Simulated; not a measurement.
TlBiS2: how strain makes field gradients

```
CELL_PARAMETERS angstrom
2.05205 1.18475 7.29067
-2.05205 1.18475 7.29067
0.00000 -2.36950 7.29067
ATOMIC_POSITIONS crystal
Tl 0.50000 0.50000 0.50000
Bi 0.00000 0.00000 0.00000
S 0.26240 0.26240 0.26240
S 0.73760 0.73760 0.73760
```

Atoms are numbered in the order listed.

The structure is an experimental refinement, used without relaxation.

Level of theory: DFT, PBEsol, all-electron PAW with datasets made for the crystal, scalar-relativistic.

Numerical set-up: a Γ-centred 8×8×8 k mesh, Fermi–Dirac smearing of 0.03 eV, cutoff 260 eV (chosen by the program for this cell), no spin polarisation.

The strain is applied along the Cartesian axes of the cell as listed (γ is the engineering shear, twice εxy = εyz = εzx). Fractional coordinates are held (clamped ions).

The columns are Cartesian components of the electric field gradient at the nuclei, in 10²¹ V/m².

Spin–orbit coupling is left out, which moves gradients at and beside heavy atoms by some per cent and at worst by a factor of two.

Only quantities that a quadratic follows smoothly over the whole series are listed; rougher ones are left out.

```
      γ  Vxy at Tl1  Vxy at Bi2  Vxy at S3
-0.0200       -1.98       -4.75      -0.30
 0.0000        0.00        0.00       0.00
 0.0100        0.96        2.29       0.14
 0.0200        1.91        4.54       0.27
```

(1) Fit the series and give the gradient–strain slopes.

(2) One run, at γ = -0.0100, is withheld. Predict its row.

Results:

(1) Least-squares fits y = p0 + p1 x + p2 x² to the rows give Vxy at Tl1: p1 = 97.2, p2 = -84; Vxy at Bi2: p1 = 232, p2 = -260; Vxy at S3: p1 = 14.3, p2 = -39. The slopes p1 are in 10²¹ V/m² per unit strain, for clamped ions.

(2) The fits give -0.98, -2.35, -0.15; the run gave -0.98, -2.35, -0.15.

Time and hardware: 5 timed runs behind this (inputs of 4 atoms) took 37 s to 1.9 min of wall time each (median 1.8 min), on one thread of Arm Neoverse V2 or Intel Xeon Platinum 8259CL (Skylake/Cascade Lake). Launch command: `dft run input.yaml --threads 1 --pin off --max-ram 4096MiB --backend cpu --events-out ev --progress --plain --runs-dir out`. The hosts were shared, and the program was a development build.
